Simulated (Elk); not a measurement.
MgS (Niningerite):

```xyz
2
Lattice="0.0000 2.6016 2.6016 2.6016 0.0000 2.6016 2.6016 2.6016 0.0000" Properties=species:S:1:pos:R:3 pbc="T T T"
S     2.6016    2.6016    2.6016
Mg    0.0000    0.0000    0.0000
```

Base run:

* Program: Elk 11.2.3 (patched build)
* Functional: PBEsol
* Potentials or basis: APW+lo
* rgkmax: 8
* k mesh: 9 × 9 × 9
* Occupations: fermi-dirac, width 0.05 eV
* Spin: no spin polarisation

Its results: band gap on the k mesh 2.84 eV, indirect (least direct gap 3.60 eV).

Problem. The run is repeated on the same cell with these changes: functional from PBEsol to PBE. What comes out?

Solution. Band gap on the k mesh 2.92 eV, indirect (least direct gap 3.72 eV).

Caveats: the mesh misses the band edges, which the band path finds closer together.

Not every run made on this cell is shown here.

Wall-clock times with 2 atoms in the input: PBEsol band structure, 10 s; PBE band structure, 10 s. They ran on 2 threads of Arm Neoverse V2. Launch command: `OMP_NUM_THREADS=2 elk`. Each time covers all that its run computed. The hosts were shared with other jobs.
